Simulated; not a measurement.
## Debugging a calculation of TaO$_{2}$

Intended: TaO$_{2}$, PBEsol, plane waves and PAW. The input:

```yaml
crystal:
  lattice:
    - [5.007146, 0.0, 0.0]
    - [0.0, 5.007146, 0.0]
    - [0.0, 0.0, 2.876101]
  atoms:
    - { symbol: Ta, position: [0.0, 0.0, 0.5] }
    - { symbol: Ta, position: [0.5, 0.5, 0.0] }
    - { symbol: O, position: [0.714724, 0.285276, 0.5] }
    - { symbol: O, position: [0.285276, 0.714724, 0.5] }
    - { symbol: O, position: [0.214724, 0.214724, 0.0] }
    - { symbol: O, position: [0.785276, 0.785276, 0.0] }
basis:
  ecutwfc: 420
kpoints:
  mp_grid: { grid: [8, 8, 12] }
hamiltonian:
  xc: pbesol
scf:
  occupations: { method: gaussian, width: 0.1 }
  max_iter: 12
  convergence: { dr2_threshold: "1e-19 eV" }
output:
  forces: true
  stress: true
  eigenvalues: true
```

Command:

```bash
dft run input.yaml --threads 1 --pin off --max-ram 2560MiB --backend cpu --events-out ev --progress --plain --runs-dir out
```

The program printed (HF is the Harris–Foulkes energy, dr2 the density residual in eV):

```text
Pseudopotential: Ta, paw, valence charge 13, recommended cutoff 420 eV (normal)
Pseudopotential: O, paw, valence charge 6, recommended cutoff 420 eV (normal)
Crystal: 6 atoms, lattice volume = 72.108 Å³
Basis set: ecut = 420 eV, 1413 PW (Γ), exchange–correlation on 72×72×40 points (8 copies of the dense FFT grid, shifted against one another)
Bands: 31, of which v1, the nominal top of the filled ones, is band 25 counted from 1 (24 counted from 0)
Symmetry: 16 space group operations
Space group: P42/mnm (ITA 136), of the structure as read, at distance tolerance 4.2e-5 Å
k-points: 105 of 768
PAW frozen core: Ta, regenerated for the run's functional, and the local potential with it (the file was generated under x = pbe(κ = 0.804, μ = 0.2195), c = pbe(β = 0.0667))
PAW frozen core: O, regenerated for the run's functional, and the local potential with it (the file was generated under x = pbe(κ = 0.804, μ = 0.2195), c = pbe(β = 0.0667))
Initial density: superposition of atomic densities, corrected by the library's trained network
SCF iter   1: HF=-21862.022188 eV  Δρ=1.71e-2  dr2=1.63e-1
SCF iter   2: HF=-21862.001613 eV  Δρ=1.24e-2  dr2=6.50e-2
SCF iter   3: HF=-21861.984361 eV  Δρ=8.09e-4  dr2=4.07e-4
SCF iter   4: HF=-21861.984333 eV  Δρ=1.53e-4  dr2=1.92e-5
   ...
SCF iter  10: HF=-21861.984283 eV  Δρ=1.39e-8  dr2=9.09e-14
SCF iter  11: HF=-21861.984283 eV  Δρ=4.45e-9  dr2=1.07e-14
SCF iter  12: HF=-21861.984283 eV  Δρ=8.58e-10  dr2=2.16e-16
Error: did not converge after 12 iterations: dr2 = 2.16e-16 (threshold 1.00e-19), under the density mixer `msr1`, which `scf.mixing.algorithm: auto` chose by the deck's other keys (type `scf.mixing.algorithm: msr1` to keep it); raise `scf.max_iter`, which need not help a stalled SCF …
```

Problem. Which fault does the input hold?
A. A relaxation cut at too few steps
B. Lattice vectors in bohr read as angstrom
C. An SCF threshold too tight for the iterations allowed
D. Lattice vectors converted from bohr twice
E. A cutoff far under the potentials' need

Solution. C. The residual can't fall so far within the iterations allowed. The cure is the default threshold.

The change to the input:

```diff
 scf:
-  max_iter: 12
-  convergence: { dr2_threshold: "1e-19 eV" }
```

With the mended input the run converges and gives a pressure of -8.28 GPa, a largest force of 0.183 eV/Å, no gap.

Time of the mended run: 9.8 s on 1 thread of Oxide Virtual Turin-like Processor (Zen 5) (shared host), peak memory 0.48 GiB.